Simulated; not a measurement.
MnSe:

```
Se Mn
1.0
     0.00000    2.73429    2.73429
     2.73429    0.00000    2.73429
     2.73429    2.73429    0.00000
Se Mn
1 1
Direct
  0.50000 0.50000 0.50000
  0.00000 0.00000 0.00000
```

The cell is a database's computed one.

```yaml
Program: an electronic-structure code
Task: single point
Functional: PBEsol
Potentials_or_basis: built-in PAW
Cutoff: "420 eV (not typed: the program's choice for these potentials)"
k_mesh: 8 × 8 × 8
Occupations: fermi-dirac, width 0.05 eV
Spin: collinear spin, ferromagnetic start
Starting_moments: "[0.0, 4.0] μB"
```

On this cell: pressure -6.2 GPa; largest force zero by symmetry; net moment 4.69 μB per cell; site moments Se +0.10; Mn +4.26 μB; band gap on the k mesh none (metal or under the smearing width).

The same run follows on a disturbed copy (atoms moved at random, drawn with an rms of 0.05 Å):

```
Se Mn
1.0
     0.00000    2.73429    2.73429
     2.73429    0.00000    2.73429
     2.73429    2.73429    0.00000
Se Mn
1 1
Direct
  0.49184 0.49305 0.52051
  0.00102 0.01316 0.98315
```

Problem. What does the disturbed cell give?

Solution. The energy (extrapolated to zero smearing) moves by +7.2 meV/atom; pressure -5.8 GPa; largest force 0.239 eV/Å; net moment 4.70 μB per cell; site moments Se +0.10; Mn +4.22 μB; band gap on the k mesh none (metal or under the smearing width).

Forces on the atoms (eV/Å):
```
Se  -0.091 -0.153  0.160
Mn   0.091  0.153 -0.160
```

Stress tensor (GPa, compression positive):
```
-6.02 -0.01  0.01
-0.01 -5.72  0.02
 0.01  0.02 -5.68
```

Caveats: a cell with one magnetic atom can't hold antiferromagnetic order, which such compounds often take; semilocal functionals often make such compounds metallic where correlation or magnetic order opens a gap, which also shifts bond lengths; the PAW data sets come from PBE, with cores solved anew for the run's functional, which leaves a small shift of forces and pressure.

Of two timed runs behind this (PBEsol single point; inputs of 2 atoms), the shorter took 4.2 s of wall time and the longer 50 s, on one thread of Intel Xeon at 2.3 GHz. Launch command: `dft run input.yaml --threads 1 --pin off --max-ram 3584MiB --backend cpu --events-out ev --progress --plain --runs-dir out`. The hosts were shared, so the times are rough. The program was a development build.
